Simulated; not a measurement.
The La–Al system

These are results of DFT PBE, scalar-relativistic, plane waves, PAW, not measurements. Settings: cutoff 420 eV, Γ-centred meshes spaced at most about 0.3 Å⁻¹, and about 0.25 Å⁻¹ or finer for metals (2π included), Gaussian smearing. No spin polarisation.

Energies over the elements count from the elements' standard structures at the same level, with no fitted energy shifts.

Temperature and zero-point effects are left out. The k mesh leaves some 4 meV/atom of noise in the energy of each metallic cell.

Database cells and invented structures were relaxed alike (other known phases may be missing); the table has the lowest at each composition. Materials Project cells can be hypothetical.

| phase | lowest structure | reached from | V (Å³/atom) | ΔE_f (eV/atom) | above hull (eV/atom) | gap on mesh (eV) |
| --- | --- | --- | --- | --- | --- | --- |
| La3Al | P6_3/mmc (No. 194) | a Materials Project cell | 30.9 | -0.200 | 0.004 | 0.00 |
| La16Al13 | P-62m (No. 189) | a cell as deposited in COD | 28.1 | -0.360 | 0.006 | 0.00 |
| LaAl | Cmcm (No. 63) | a Materials Project cell | 26.6 | -0.408 | 0.000 | 0.00 |
| LaAl2 | Fd-3m (No. 227) | a Materials Project cell | 22.5 | -0.494 | 0.000 | 0.00 |
| LaAl3 | P6_3/mmc (No. 194) | a Materials Project cell | 22.4 | -0.448 | 0.000 | 0.00 |
| La3Al11 | Immm (No. 71) | a Materials Project cell | 21.2 | -0.390 | 0.000 | 0.00 |

On the hull of the phases computed: LaAl, LaAl2, LaAl3, La3Al11. The deepest is LaAl2 at -0.494 eV/atom. Within 10 meV/atom of the hull, too near to call: La3Al, La16Al13, La3Al11.

Some candidate types were left out of the draw beforehand, so a known form may be missing.
